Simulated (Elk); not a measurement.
## Ni: interstitial charge against volume per atom

All results are calculated (Elk 11.2.3 patched). All-electron APW+lo DFT of a crystal at fixed atoms; charges and moments inside the muffin-tin spheres and between them, moments signed along the start.

Cell of the first row (space group Fm-3m, No. 225):
```
Ni
1.0
      0.0000     1.7319     1.7319
      1.7319     0.0000     1.7319
      1.7319     1.7319     0.0000
Ni
1
Direct
  0.00000 0.00000 0.00000
```

Settings of every row: method all-electron APW+lo; functional PBE; relativity scalar; k mesh 14x14x14; filling fermi-dirac; smearing width 0.0272 eV; radius times cutoff 8; density cutoff 16 1/bohr; wave l max 10; potential l max 7; inner l max 3; radial mesh scale 2; empty states per atom 8; radial step 4; loop limit 120; seed field 0.5 atomic units; point nuclei yes; added local orbitals none.

Atom:
| element | start moment (sign of the seed field) | sphere radius (Å) |
| --- | --- | --- |
| Ni | 1 | 1.1483 |

Limits: a known weakness of the program can leave such a cell on a higher state; few empty states for spin; with one magnetic atom in the cell only parallel moments are possible.

| row | volume per atom (Å³) | interstitial charge (electrons) | cell moment (bohr magneton) | interstitial moment (bohr magneton) |
| --- | --- | --- | --- | --- |
| 1 | 10.389 | 1.1443 | 0.572 | -0.032 |
| 2 | 10.61 | ? | ? | ? |
| 3 | 10.72 | 1.1870 | 0.585 | -0.035 |
| 4 | 10.831 | 1.2003 | 0.592 | -0.035 |
| 5 | 10.941 | 1.2133 | 0.603 | -0.036 |
| 6 | 11.052 | 1.2259 | 0.618 | -0.037 |
| 7 | 11.162 | 1.2383 | 0.639 | -0.038 |
| 8 | 11.273 | 1.2502 | 0.66 | -0.039 |
| 9 | 11.384 | 1.2616 | 0.673 | -0.04 |
| 10 | 11.494 | 1.2726 | 0.683 | -0.041 |
| 11 | 11.715 | 1.2936 | 0.698 | -0.042 |

Question: what interstitial charge should row 2 give?

Worked fit of interstitial charge. Take t = volume per atom − 11, in Å³. The shown rows have t = -0.611, -0.28, -0.169, -0.059, 0.052, 0.162, 0.273, 0.384, 0.494, 0.715. Least squares give interstitial charge = 1.22013 + 0.11424 × t − 0.01608 × t² electrons; a straight line predicts inner rows, each left out in turn, worse (root mean square 0.0018 against 9.8e-05 electrons). The rows lie off it by 0.0000, 0.0001, -0.0001, 0.0000, -0.0001, 0.0001, 0.0001, 0.0000, 0.0000, 0.0000. The withheld row has t = -0.39, so the fit gives 1.22013 + 0.11424 × (-0.39) − 0.01608 × (-0.39)² = 1.1731 electrons.

The calculation gave 1.1732 electrons. The fit lies 0.0001 electrons (0.067 % of the column's range) below it, one unit of the last digit.

The other values of row 2: cell moment 0.58 bohr magneton; interstitial moment -0.034 bohr magneton.

Time and hardware: 11 timed runs behind this needed 52 s to 2.1 min of wall time each (median 88 s), on one thread of Arm Neoverse N1 or Arm Neoverse V1 (where recorded). Launch command: `OMP_NUM_THREADS=1 elk`. Some hosts were shared, so the times are rough.
